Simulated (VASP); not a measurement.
# Find the fault: MgS, G0W0 on PBE

MgS, Fm-3m (no. 225), 2 atoms in the cell. PBE, GW; PAW potentials S_GW, Mg_GW (PBE set).

VASP stops with «VASP internal routines have requested a change of the k-point set. Unfortunately, this is only possible if NPAR=number of nodes. Please remove the tag NPAR from the INCAR file and restart the calculation».

The input:

INCAR.step1:
```
  PREC = Accurate
  ENCUT = 300
  ISMEAR = 0
  SIGMA = 0.05
  LASPH = True
  LREAL = False
  GGA = PE
  ALGO = Normal
  EDIFF = 1E-8
  NELM = 150
  LWAVE = True
  LCHARG = False
```

INCAR.step2, as INCAR.step1 but for:
```
- ALGO = Normal
- NELM = 150
+ ALGO = Exact
+ NELM = 1
+ ISTART = 1
+ NBANDS = 120
+ LOPTICS = True
```

INCAR.step3:
```
  PREC = Accurate
  ENCUT = 300
  ISMEAR = 0
  SIGMA = 0.05
  LASPH = True
  LREAL = False
  GGA = PE
  ALGO = EVGW0
  NBANDS = 120
  NBANDSGW = 8
  ENCUTGW = 100
  NOMEGA = 48
  PRECFOCK = Normal
  ISTART = 1
  LWAVE = False
  LCHARG = False
  NELMGW = 1
  NCORE = 2
```

KPOINTS:
```
k-points
0
Gamma
  3 3 3
```

POSCAR:
```
MgS
1.0
    0.0000000000      2.6016500000      2.6016500000
    2.6016500000      0.0000000000      2.6016500000
    2.6016500000      2.6016500000      0.0000000000
S Mg
1 1
Direct
    0.5000000000      0.5000000000      0.5000000000
    0.0000000000      0.0000000000      0.0000000000
```

Commands (each step's output is kept before the next begins):
```
cat potpaw_PBE.64/S_GW/POTCAR potpaw_PBE.64/Mg_GW/POTCAR > POTCAR
cp INCAR.step1 INCAR
mpirun -np 4 vasp_std > vasp.out
cp INCAR.step2 INCAR
mpirun -np 4 vasp_std > vasp.out
cp INCAR.step3 INCAR
mpirun -np 4 vasp_std > vasp.out
```

## Answer

Cause: band groups (NCORE) in a GW step. The GW routines change the set of k points, which VASP can't do with NCORE above 1.

Changes that mend it:
```
(step 3)
- NCORE = 2
```
